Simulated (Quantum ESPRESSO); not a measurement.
# TiSe (P6_3/mmc) in Quantum ESPRESSO: further runs

Aim: see how the results for TiSe move with the level of theory and the settings. Levels: PBEsol, LDA. Tasks: band structure, single point, equation of state.

Program: Quantum ESPRESSO 7.5. These are calculated values, not measurements. Logs are shortened: lines on timing, memory, paths and dates and some standing lists are left out, and cuts for length are marked.

### Step 1. The structure

Symmetry: P6_3/mmc, No. 194, hexagonal system. Conventional cell: a = 3.559 Å, b = 3.559 Å, c = 6.220 Å, α = 90.00°, β = 90.00°, γ = 120.00°. Around Se (site symmetry -6m2) lie 6 Ti at 2.58 Å. Around Ti (site symmetry -3m) lie 6 Se at 2.58 Å.

### Step 2. Band structure, PBEsol

File pw.in:

```
&CONTROL
  calculation = 'scf'
  prefix = 'pwscf'
  outdir = './tmp'
  pseudo_dir = './pseudo'
  tprnfor = .true.
  tstress = .true.
  disk_io = 'low'
/
&SYSTEM
  ibrav = 0
  celldm(1) = 8
  nat = 4
  ntyp = 2
  ecutwfc = 45
  ecutrho = 360
  nbnd = 26
  occupations = 'smearing'
  smearing = 'fd'
  degauss = 0.00367493
/
&ELECTRONS
  conv_thr = 8d-10
  electron_maxstep = 120
  mixing_beta = 0.5
/
ATOMIC_SPECIES
Se    78.9710 se_pbesol_v1.uspp.F.UPF
Ti    47.8670 ti_pbesol_v1.4.uspp.F.UPF
CELL_PARAMETERS alat
  0.8406919096929   0.0000000000000   0.0000000000000
 -0.4203459548464   0.7280605505575   0.0000000000000
  0.0000000000000   0.0000000000000   1.4692620618965
ATOMIC_POSITIONS crystal
Se     0.6666666667    0.3333333333    0.7500000000
Se     0.3333333333    0.6666666667    0.2500000000
Ti     0.0000000000    0.0000000000    0.5000000000
Ti     0.0000000000    0.0000000000    0.0000000000
K_POINTS automatic
9 9 5 0 0 0
```

File bands.in:

```
&CONTROL
  calculation = 'bands'
  prefix = 'pwscf'
  outdir = './tmp'
  pseudo_dir = './pseudo'
  disk_io = 'low'
  verbosity = 'high'
/
&SYSTEM
  ibrav = 0
  celldm(1) = 8
  nat = 4
  ntyp = 2
  ecutwfc = 45
  ecutrho = 360
  nbnd = 26
  occupations = 'smearing'
  smearing = 'fd'
  degauss = 0.00367493
/
&ELECTRONS
  conv_thr = 1d-08
  electron_maxstep = 120
  mixing_beta = 0.5
  diago_full_acc = .true.
  startingwfc = 'random'
/
ATOMIC_SPECIES
Se    78.9710 se_pbesol_v1.uspp.F.UPF
Ti    47.8670 ti_pbesol_v1.4.uspp.F.UPF
CELL_PARAMETERS alat
  0.8406919096929   0.0000000000000   0.0000000000000
 -0.4203459548464   0.7280605505575   0.0000000000000
  0.0000000000000   0.0000000000000   1.4692620618965
ATOMIC_POSITIONS crystal
Se     0.6666666667    0.3333333333    0.7500000000
Se     0.3333333333    0.6666666667    0.2500000000
Ti     0.0000000000    0.0000000000    0.5000000000
Ti     0.0000000000    0.0000000000    0.0000000000
K_POINTS crystal
60
 0.0000000000  0.0000000000  0.0000000000 1
 0.0625000000  0.0000000000  0.0000000000 1
 0.1250000000  0.0000000000  0.0000000000 1
 0.1875000000  0.0000000000  0.0000000000 1
 0.2500000000  0.0000000000  0.0000000000 1
 0.3125000000  0.0000000000  0.0000000000 1
 0.3750000000  0.0000000000  0.0000000000 1
 0.4375000000  0.0000000000  0.0000000000 1
 0.5000000000  0.0000000000  0.0000000000 1
 0.4583333333  0.0833333333  0.0000000000 1
 0.4166666667  0.1666666667  0.0000000000 1
 0.3750000000  0.2500000000  0.0000000000 1
 0.3333333333  0.3333333333  0.0000000000 1
 0.2962962963  0.2962962963  0.0000000000 1
 0.2592592593  0.2592592593  0.0000000000 1
 0.2222222222  0.2222222222  0.0000000000 1
 0.1851851852  0.1851851852  0.0000000000 1
 0.1481481481  0.1481481481  0.0000000000 1
 0.1111111111  0.1111111111  0.0000000000 1
 0.0740740741  0.0740740741  0.0000000000 1
 0.0370370370  0.0370370370  0.0000000000 1
 0.0000000000  0.0000000000  0.0000000000 1
 0.0000000000  0.0000000000  0.1250000000 1
 0.0000000000  0.0000000000  0.2500000000 1
 0.0000000000  0.0000000000  0.3750000000 1
 0.0000000000  0.0000000000  0.5000000000 1
 0.0625000000  0.0000000000  0.5000000000 1
 0.1250000000  0.0000000000  0.5000000000 1
 0.1875000000  0.0000000000  0.5000000000 1
 0.2500000000  0.0000000000  0.5000000000 1
 0.3125000000  0.0000000000  0.5000000000 1
 0.3750000000  0.0000000000  0.5000000000 1
 0.4375000000  0.0000000000  0.5000000000 1
 0.5000000000  0.0000000000  0.5000000000 1
 0.4666666667  0.0666666667  0.5000000000 1
 0.4333333333  0.1333333333  0.5000000000 1
 0.4000000000  0.2000000000  0.5000000000 1
 0.3666666667  0.2666666667  0.5000000000 1
 0.3333333333  0.3333333333  0.5000000000 1
 0.3030303030  0.3030303030  0.5000000000 1
 0.2727272727  0.2727272727  0.5000000000 1
 0.2424242424  0.2424242424  0.5000000000 1
 0.2121212121  0.2121212121  0.5000000000 1
 0.1818181818  0.1818181818  0.5000000000 1
 0.1515151515  0.1515151515  0.5000000000 1
 0.1212121212  0.1212121212  0.5000000000 1
 0.0909090909  0.0909090909  0.5000000000 1
 0.0606060606  0.0606060606  0.5000000000 1
 0.0303030303  0.0303030303  0.5000000000 1
 0.0000000000  0.0000000000  0.5000000000 1
 0.5000000000  0.0000000000  0.5000000000 1
 0.5000000000  0.0000000000  0.3750000000 1
 0.5000000000  0.0000000000  0.2500000000 1
 0.5000000000  0.0000000000  0.1250000000 1
 0.5000000000  0.0000000000  0.0000000000 1
 0.3333333333  0.3333333333  0.0000000000 1
 0.3333333333  0.3333333333  0.1250000000 1
 0.3333333333  0.3333333333  0.2500000000 1
 0.3333333333  0.3333333333  0.3750000000 1
 0.3333333333  0.3333333333  0.5000000000 1
```

Potentials or basis: GBRV 1.5 PBEsol.

The run is started by

```sh
OMP_NUM_THREADS=1 mpirun -n 2 pw.x -nk 2 -in pw.in > pw.out
OMP_NUM_THREADS=1 mpirun -n 2 pw.x -nk 2 -in bands.in > bands.out
```

pw.out:

```text
This program is part of the open-source Quantum ESPRESSO suite
     for quantum simulation of materials; please cite
[... 6 lines left out ...]
     using ibrav=0 with symmetry is DISCOURAGED, use correct ibrav instead

     K-points division:     npool     =       2
     Subspace diagonalization in iterative solution of the eigenvalue problem:
     a serial algorithm will be used

     G-vector sticks info
     --------------------
     sticks:   dense  smooth     PW     G-vecs:    dense   smooth      PW
     Sum        1135     559    163                53117    18753    3069

     Using Slab Decomposition

     bravais-lattice index     =            0
     lattice parameter (alat)  =       8.0000  a.u.
     unit-cell volume          =     460.4406 (a.u.)^3
     number of atoms/cell      =            4
     number of atomic types    =            2
     number of electrons       =        36.00
     number of Kohn-Sham states=           26
     kinetic-energy cutoff     =      45.0000  Ry
     charge density cutoff     =     360.0000  Ry
     scf convergence threshold =      8.0E-10
     mixing beta               =       0.5000
     number of iterations used =            8  plain     mixing
     Exchange-correlation= SLA  PW   PSX  PSC
                           (   1   4  10   8   0   0   0)

     celldm(1)=   8.000000  celldm(2)=   0.000000  celldm(3)=   0.000000
     celldm(4)=   0.000000  celldm(5)=   0.000000  celldm(6)=   0.000000

     crystal axes: (cart. coord. in units of alat)
               a(1) = (   0.840692   0.000000   0.000000 )
               a(2) = (  -0.420346   0.728061   0.000000 )
               a(3) = (   0.000000   0.000000   1.469262 )

     reciprocal axes: (cart. coord. in units 2 pi/alat)
               b(1) = (  1.189496  0.686756 -0.000000 )
               b(2) = (  0.000000  1.373512  0.000000 )
               b(3) = (  0.000000 -0.000000  0.680614 )

     PseudoPot. # 1 for Se read from file:
     se_pbesol_v1.uspp.F.UPF
     Pseudo is Ultrasoft + core correction, Zval =  6.0
     Generated by new atomic code, or converted to UPF format
     Using radial grid of  877 points,  6 beta functions with:
                l(1) =   0
                l(2) =   0
                l(3) =   1
                l(4) =   1
                l(5) =   2
                l(6) =   2
     Q(r) pseudized with  8 coefficients,  rinner =    1.300   1.300   1.300
                                                       1.300   1.300

     PseudoPot. # 2 for Ti read from file:
     ti_pbesol_v1.4.uspp.F.UPF
     Pseudo is Ultrasoft + core correction, Zval = 12.0
     Generated by new atomic code, or converted to UPF format
     Using radial grid of  851 points,  6 beta functions with:
                l(1) =   0
                l(2) =   0
                l(3) =   1
                l(4) =   1
                l(5) =   2
                l(6) =   2
     Q(r) pseudized with  6 coefficients,  rinner =    1.000   1.000   1.000
                                                       1.000   1.000

     atomic species   valence    mass     pseudopotential
     Se                6.00    78.97100     Se( 1.00)
     Ti               12.00    47.86700     Ti( 1.00)

     24 Sym. Ops., with inversion, found (12 have fractional translation)

   Cartesian axes

     site n.     atom                  positions (alat units)
         1        Se     tau(   1) = (   0.4203460   0.2426869   1.1019465  )
         2        Se     tau(   2) = (  -0.0000000   0.4853737   0.3673155  )
         3        Ti     tau(   3) = (   0.0000000   0.0000000   0.7346310  )
         4        Ti     tau(   4) = (   0.0000000   0.0000000   0.0000000  )

     number of k points=    36  Fermi-Dirac smearing, width (Ry)=  0.0037
                       cart. coord. in units 2pi/alat
        k(    1) = (   0.0000000   0.0000000   0.0000000), wk =   0.0049383
        k(    2) = (   0.0000000   0.0000000   0.1361228), wk =   0.0098765
        k(    3) = (   0.0000000   0.0000000   0.2722455), wk =   0.0098765
        k(    4) = (   0.0000000   0.1526125   0.0000000), wk =   0.0296296
        k(    5) = (   0.0000000   0.1526125   0.1361228), wk =   0.0592593
        k(    6) = (   0.0000000   0.1526125   0.2722455), wk =   0.0592593
[... 28 lines left out ...]
        k(   35) = (   0.3964988   0.6867561   0.1361228), wk =   0.0197531
        k(   36) = (   0.3964988   0.6867561   0.2722455), wk =   0.0197531

     Dense  grid:    53117 G-vectors     FFT dimensions: (  45,  45,  72)

     Smooth grid:    18753 G-vectors     FFT dimensions: (  30,  30,  54)

     Check: negative core charge=   -0.000006

     Initial potential from superposition of free atoms

     starting charge      33.9998, renormalised to      36.0000

     negative rho (up, down):  1.373E-03 0.000E+00
     Starting wfcs are   28 randomized atomic wfcs

     Self-consistent Calculation

     iteration #  1     ecut=    45.00 Ry     beta= 0.50
     Davidson diagonalization with overlap
     ethr =  1.00E-02,  avg # of iterations =  3.2

     Threshold (ethr) on eigenvalues was too large:
     Diagonalizing with lowered threshold

     Davidson diagonalization with overlap
     ethr =  7.29E-04,  avg # of iterations =  2.0

     negative rho (up, down):  1.272E-03 0.000E+00

     total energy              =    -325.15465778 Ry
     estimated scf accuracy    <       0.28207984 Ry

     iteration #  2     ecut=    45.00 Ry     beta= 0.50
     Davidson diagonalization with overlap
     ethr =  7.84E-04,  avg # of iterations =  3.9

     negative rho (up, down):  1.119E-03 0.000E+00

     total energy              =    -325.20206363 Ry
     estimated scf accuracy    <       0.13968728 Ry

     iteration #  3     ecut=    45.00 Ry     beta= 0.50
     Davidson diagonalization with overlap
     ethr =  3.88E-04,  avg # of iterations =  2.6

     negative rho (up, down):  1.018E-03 0.000E+00

     total energy              =    -325.23377471 Ry
     estimated scf accuracy    <       0.00698489 Ry

     iteration #  4     ecut=    45.00 Ry     beta= 0.50
     Davidson diagonalization with overlap
     ethr =  1.94E-05,  avg # of iterations =  3.2
[... 37 lines left out ...]
     negative rho (up, down):  9.383E-04 0.000E+00

     total energy              =    -325.23483928 Ry
     estimated scf accuracy    <          2.4E-09 Ry

     iteration #  9     ecut=    45.00 Ry     beta= 0.50
     Davidson diagonalization with overlap
     ethr =  6.70E-12,  avg # of iterations =  8.7

     negative rho (up, down):  9.383E-04 0.000E+00

     total energy              =    -325.23483929 Ry
     estimated scf accuracy    <          2.1E-09 Ry

     iteration # 10     ecut=    45.00 Ry     beta= 0.50
     Davidson diagonalization with overlap
     ethr =  5.84E-12,  avg # of iterations =  2.0

     negative rho (up, down):  9.383E-04 0.000E+00

     End of self-consistent calculation

          k = 0.0000 0.0000 0.0000 (  2323 PWs)   bands (ev):

   -44.2191 -44.1981 -20.7104 -20.6235 -20.6235 -20.5989 -20.5989 -20.4716
    -2.9322  -1.5213   5.2773   8.7116   8.7116  10.6123  11.0184  11.2666
    11.2666  12.4661  12.4661  12.4912  12.4912  14.1066  14.1066  15.2834
    16.1720  16.2544

          k = 0.0000 0.0000 0.1361 (  2347 PWs)   bands (ev):

   -44.2171 -44.2001 -20.6880 -20.6212 -20.6212 -20.6012 -20.6012 -20.4948
    -2.8238  -1.6948   5.6544   8.8447   8.8447   9.5070  10.6722  10.6722
    11.7603  12.5669  12.5669  13.0662  13.0662  14.0858  14.0858  14.5704
    16.6176  16.6176

          k = 0.0000 0.0000 0.2722 (  2329 PWs)   bands (ev):

   -44.2119 -44.2054 -20.6290 -20.6150 -20.6150 -20.6074 -20.6074 -20.5552
    -2.5209  -2.0968   6.6553   8.0279   9.2376   9.2376   9.8677   9.8677
    12.5842  12.8441  12.8441  13.1870  13.1870  13.5368  14.7409  14.7409
    15.7986  15.7986

          k = 0.0000 0.1526 0.0000 (  2353 PWs)   bands (ev):

   -44.2182 -44.1972 -20.7069 -20.6356 -20.6262 -20.6089 -20.6011 -20.4701
    -2.7940  -1.4941   5.4694   8.4548   8.7168   9.9777  10.0876  10.7314
    11.2312  12.6263  12.7655  12.9538  13.0477  14.0837  14.2155  15.2769
    15.9629  16.6625

          k = 0.0000 0.1526 0.1361 (  2351 PWs)   bands (ev):
[... 202 lines left out ...]
          k = 0.3965 0.6868 0.0000 (  2367 PWs)   bands (ev):

   -44.2102 -44.1899 -20.6937 -20.6937 -20.6762 -20.6574 -20.6574 -20.4575
    -1.2303  -1.2303   6.3610   6.8109   6.8109   7.9655   7.9655   8.4040
    13.0653  13.2792  13.2792  13.4319  13.4319  14.3990  15.2048  15.2048
    15.5560  15.5560

          k = 0.3965 0.6868 0.1361 (  2364 PWs)   bands (ev):

   -44.2083 -44.1918 -20.6903 -20.6903 -20.6608 -20.6608 -20.6557 -20.4787
    -1.2295  -1.2295   6.5195   6.7393   6.7393   8.0745   8.0745   8.1538
    12.9402  12.9402  13.1826  13.7872  13.7872  14.2851  14.9612  14.9612
    15.9483  15.9483

          k = 0.3965 0.6868 0.2722 (  2355 PWs)   bands (ev):

   -44.2032 -44.1969 -20.6814 -20.6814 -20.6697 -20.6697 -20.6015 -20.5339
    -1.2282  -1.2282   6.6420   6.6420   6.9605   7.5744   8.2354   8.2354
    12.6655  12.6655  13.5058  13.9358  14.2064  14.2064  14.6104  14.6104
    16.6193  16.6193

     the Fermi energy is    12.9255 ev

!    total energy              =    -325.23483929 Ry
     estimated scf accuracy    <          2.0E-10 Ry
     smearing contrib. (-TS)   =      -0.00248913 Ry
     internal energy E=F+TS    =    -325.23235016 Ry

     The total energy is F=E-TS. E is the sum of the following terms:
     one-electron contribution =     -90.19460894 Ry
     hartree contribution      =      60.65871913 Ry
     xc contribution           =     -95.05616576 Ry
     ewald contribution        =    -200.64029459 Ry

     convergence has been achieved in  10 iterations

     negative rho (up, down):  9.383E-04 0.000E+00

     Forces acting on atoms (cartesian axes, Ry/au):

     atom    1 type  1   force =     0.00000000    0.00000000    0.00000000
     atom    2 type  1   force =     0.00000000    0.00000000   -0.00000000
     atom    3 type  2   force =    -0.00000000   -0.00000000    0.00000000
     atom    4 type  2   force =    -0.00000000   -0.00000000    0.00000000

     Total force =     0.000000     Total SCF correction =     0.000000

     Computing stress (Cartesian axis) and pressure

     negative rho (up, down):  9.383E-04 0.000E+00
          total   stress  (Ry/bohr**3)                   (kbar)     P=       -6.58
  -0.00027000   0.00000000   0.00000000          -39.72        0.00        0.00
   0.00000000  -0.00027000  -0.00000000            0.00      -39.72       -0.00
   0.00000000  -0.00000000   0.00040583            0.00       -0.00       59.70

=------------------------------------------------------------------------------=
   JOB DONE.
=------------------------------------------------------------------------------=
```

Wall time 87 s (2 MPI ranks of Arm Neoverse V2, shared host); peak memory 0.32 GiB.

What came out:

| Item | Value |
| --- | --- |
| Free energy | -4425.0454 eV |
| Pressure | -0.7 GPa |
| Band gap on the k mesh | none (metal or under the smearing width) |

Stress tensor (GPa, compression positive):
```
-3.97  0.00  0.00
 0.00 -3.97  0.00
 0.00  0.00  5.97
```

Levels at the corners of the path, in eV from the Fermi level:
```tsv
point	band 14	band 15	band 16	band 17	band 18	band 19	band 20	band 21	band 22	band 23
Γ	-2.31	-1.91	-1.66	-1.66	-0.46	-0.46	-0.43	-0.43	1.18	1.18
M	-4.92	-4.47	-3.38	-2.06	-0.30	0.68	1.10	1.29	1.43	1.91
K	-4.96	-4.96	-4.52	0.14	0.35	0.35	0.51	0.51	1.47	2.28
Γ	-2.31	-1.91	-1.66	-1.66	-0.46	-0.46	-0.43	-0.43	1.18	1.18
A	-3.40	-3.40	-3.40	0.10	0.10	0.10	0.10	0.12	0.12	2.35
L	-4.59	-4.00	-4.00	-1.06	-1.06	1.23	1.23	1.44	1.44	2.03
H	-5.67	-4.66	-4.66	-0.30	-0.30	0.79	0.79	1.47	1.47	1.51
A	-3.40	-3.40	-3.40	0.10	0.10	0.10	0.10	0.12	0.12	2.35
L	-4.59	-4.00	-4.00	-1.06	-1.06	1.23	1.23	1.44	1.44	2.03
M	-4.92	-4.47	-3.38	-2.06	-0.30	0.68	1.10	1.29	1.43	1.91
K	-4.96	-4.96	-4.52	0.14	0.35	0.35	0.51	0.51	1.47	2.28
H	-5.67	-4.66	-4.66	-0.30	-0.30	0.79	0.79	1.47	1.47	1.51
```

### Step 3. Single point, LDA, 16.03 Å³/atom

Changes to pw.in since step 2:

```diff
@@ -7,3 +7,3 @@
   tstress = .true.
-  disk_io = 'low'
+  disk_io = 'nowf'
 /
@@ -11,3 +11,2 @@
   ibrav = 0
-  celldm(1) = 8
   nat = 4
@@ -27,8 +26,8 @@
 ATOMIC_SPECIES
-Se    78.9710 se_pbesol_v1.uspp.F.UPF
-Ti    47.8670 ti_pbesol_v1.4.uspp.F.UPF
-CELL_PARAMETERS alat
-  0.8406919096929   0.0000000000000   0.0000000000000
- -0.4203459548464   0.7280605505575   0.0000000000000
-  0.0000000000000   0.0000000000000   1.4692620618965
+Se    78.9710 se_lda_v1.uspp.F.UPF
+Ti    47.8670 ti_lda_v1.4.uspp.F.UPF
+CELL_PARAMETERS angstrom
+   3.4863469609    0.0000000000    0.0000000000
+  -1.7431734805    3.0192650346    0.0000000000
+   0.0000000000    0.0000000000    6.0930255962
 ATOMIC_POSITIONS crystal
```

Potentials or basis: GBRV 1.5 LDA.

The run is started by

```sh
OMP_NUM_THREADS=1 mpirun -n 2 pw.x -nk 2 -in pw.in > pw.out
```

pw.out:

```text
This program is part of the open-source Quantum ESPRESSO suite
     for quantum simulation of materials; please cite
[... 6 lines left out ...]
     using ibrav=0 with symmetry is DISCOURAGED, use correct ibrav instead

     K-points division:     npool     =       2
     Subspace diagonalization in iterative solution of the eigenvalue problem:
     a serial algorithm will be used

     G-vector sticks info
     --------------------
     sticks:   dense  smooth     PW     G-vecs:    dense   smooth      PW
     Sum        1069     547    163                49797    17647    2949

     Using Slab Decomposition

     bravais-lattice index     =            0
     lattice parameter (alat)  =       6.5882  a.u.
     unit-cell volume          =     432.8141 (a.u.)^3
     number of atoms/cell      =            4
     number of atomic types    =            2
     number of electrons       =        36.00
[... 461 lines left out ...]
    -0.5998  -0.5998   7.2033   7.2033   7.6246   8.2879   8.8638   8.8638
    13.4097  13.4097  14.3344  14.8012  15.1271  15.1271  15.5725  15.5725
    17.7340  17.7340

     the Fermi energy is    13.7026 ev

!    total energy              =    -325.20501550 Ry
     estimated scf accuracy    <          2.1E-10 Ry
     smearing contrib. (-TS)   =      -0.00228072 Ry
     internal energy E=F+TS    =    -325.20273478 Ry

     The total energy is F=E-TS. E is the sum of the following terms:
     one-electron contribution =     -84.53217318 Ry
     hartree contribution      =      59.17526127 Ry
     xc contribution           =     -95.02432448 Ry
     ewald contribution        =    -204.82149839 Ry

     convergence has been achieved in  10 iterations

     negative rho (up, down):  9.098E-04 0.000E+00

     Forces acting on atoms (cartesian axes, Ry/au):

     atom    1 type  1   force =     0.00000000    0.00000000    0.00000000
     atom    2 type  1   force =    -0.00000000   -0.00000000    0.00000000
     atom    3 type  2   force =    -0.00000000   -0.00000000    0.00000000
     atom    4 type  2   force =     0.00000000   -0.00000000    0.00000000

     Total force =     0.000000     Total SCF correction =     0.000000

     Computing stress (Cartesian axis) and pressure

     negative rho (up, down):  9.098E-04 0.000E+00
          total   stress  (Ry/bohr**3)                   (kbar)     P=       43.40
   0.00001639   0.00000000  -0.00000000            2.41        0.00       -0.00
   0.00000000   0.00001639  -0.00000000            0.00        2.41       -0.00
  -0.00000000  -0.00000000   0.00085222           -0.00       -0.00      125.37

=------------------------------------------------------------------------------=
   JOB DONE.
=------------------------------------------------------------------------------=
```

Run time: 24 s. Hardware: 2 MPI ranks of Arm Neoverse V2, shared host; peak memory 0.32 GiB.

Results:

- Free energy: -4424.6396 eV
- Pressure: 4.3 GPa
- Band gap on the k mesh: none (metal or under the smearing width)

(Continued in part 2 of 2.)
